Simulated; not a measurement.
GdIn3:

```
Gd In
1.0
     4.63934    0.00000    0.00000
     0.00000    4.63934    0.00000
     0.00000    0.00000    4.63934
Gd In
1 3
Direct
  0.00000 0.00000 0.00000
  0.50000 0.50000 0.00000
  0.00000 0.50000 0.50000
  0.50000 0.00000 0.50000
```

The cell comes from a database or a generator and needn't be the stable form of this composition.

- Program: an electronic-structure code
- Task: relaxation of cell and atoms
- Functional: PBEsol
- Potentials or basis: built-in PAW
- Cutoff: 420 eV (not typed: the program's choice for these potentials)
- k mesh: 5 × 5 × 5
- Occupations: fermi-dirac, width 0.05 eV
- Spin: collinear spin, ferromagnetic start
- Starting moments: [7.0, 0.0, 0.0, 0.0] μB

At the start: volume 24.96 Å³/atom.

Question: Where does the relaxation end?

Answer: It ends after 5 steps and the volume is 23.95 Å³/atom (-4.1 %); space group Pm-3m (No. 221, to 0.05 Å); moment 6.90 μB per cell.

Step by step:
| step | energy change (eV) | largest force (eV/Å) | volume (Å³) |
| --- | --- | --- | --- |
| 1 | 0.0000 | 0.0000 | 99.85 |
| 2 | -0.0266 | 0.0000 | 94.21 |
| 3 | -0.0314 | 0.0000 | 95.94 |
| 4 | -0.0314 | 0.0000 | 95.81 |
| 5 | -0.0304 | 0.0000 | 95.81 |

Final structure:
```
Gd In
1.0
     4.57577    0.00000    0.00000
     0.00000    4.57577    0.00000
     0.00000    0.00000    4.57577
Gd In
1 3
Direct
  0.00000 0.00000 0.00000
  0.50000 0.50000 0.00000
  0.00000 0.50000 0.50000
  0.50000 0.00000 0.50000
```

Caveat: the plane-wave basis is chosen anew once the cell has moved, so the energies of steps on either side of that aren't comparable; without U or exact exchange the f levels are misplaced, which can shift volumes; the PAW data sets come from PBE, with cores solved anew for the run's functional, which leaves a small shift of forces and pressure.

Cost: the PBEsol cell relaxation behind this (4 atoms in its input) took 13 s of wall time on 2 threads of Arm Neoverse V2, with a peak memory of 0.42 GiB. The command was `dft run input.yaml --threads 2 --pin off --max-ram 5632MiB --backend cpu --events-out ev --progress --plain --runs-dir out`. The host was shared, so the time is rough. The program was a development build.
